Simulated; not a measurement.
**From barrier to diffusion: Na in AlN**

Theory: DFT PBE, scalar-relativistic, plane waves, PAW. Run with 420 eV cutoff, 2×2×2 k-mesh, shifted by half a step, Gaussian smearing of 0.02 eV, no spin polarisation.

Host crystal, relaxed:

```yaml
crystal:
  lattice:
    - [0.00000, 2.20159, 2.20159]
    - [2.20159, 0.00000, 2.20159]
    - [2.20159, 2.20159, 0.00000]
  atoms:
    - { symbol: Al, position: [0.00000, 0.00000, 0.00000] }
    - { symbol: N, position: [0.75000, 0.75000, 0.75000] }
```

In a supercell of 32 host sites with charge +1, interstitial Na hops to an equivalent place, moving 3.11 Å. Climbing-image nudged elastic band at fixed cell; the order of the saddle wasn't checked, and the small cell leaves errors of about a tenth of an eV.

| image | path (Å) | E − E(0) (eV) |
| --- | --- | --- |
| 0 | 0.00 | 0.000 |
| 1 | 0.54 | 0.729 |
| 2 | 1.08 | 1.464 |
| 3 | 1.85 | 0.227 |
| 4 | 2.61 | 0.860 |
| 5 | 3.38 | 1.182 |
| 6 | 4.15 | 0.000 |

Problem. What are the barriers forward and back, and what attempt frequency does the shape suggest?

Solution. Forward 1.46 eV, back 1.46 eV, the ends being level. For a sinusoidal profile E_b sin²(πx/l), with the Na atom alone moving, ν = (1/l)√(E_b/2m) = 5.6×10¹² s⁻¹, within an order of magnitude of the customary 10¹³ s⁻¹; a true prefactor needs the vibrations at the minimum and at the saddle.

Problem. With ν = 10¹³ s⁻¹, give the forward jump rate along this one path, the wait 1/k for that jump, the diffusivity D ≈ l²k and the distance √(Dt) covered in an hour at 300, 600 and 1000 K, taking the host as solid throughout.

Solution. k = ν exp(−E_b/k_BT):
| T (K) | k (1/s) | wait (s) | D (cm²/s) | √(Dt) in 1 h (nm) |
| --- | --- | --- | --- | --- |
| 300 | 2.5×10⁻¹² | 4.0×10¹¹ | 2.4×10⁻²⁷ | 3.0×10⁻⁵ |
| 600 | 5.0 | 0.20 | 4.9×10⁻¹⁵ | 42 |
| 1000 | 4.2×10⁵ | 2.4×10⁻⁶ | 4.0×10⁻¹⁰ | 1.2×10⁴ |

D = l²k holds for six equivalent jumps in three dimensions (z l²k/6) and is a scale otherwise. Long-range transport needs a connected net of such jumps, and traps slow it. D is that of an interstitial already there. An error of 0.1 eV in the barrier changes k by a factor of 48 at 300 K and 3.2 at 1000 K.

Cost: 1 run of about 23 core-minutes, on Arm Neoverse V1 (shared hosts).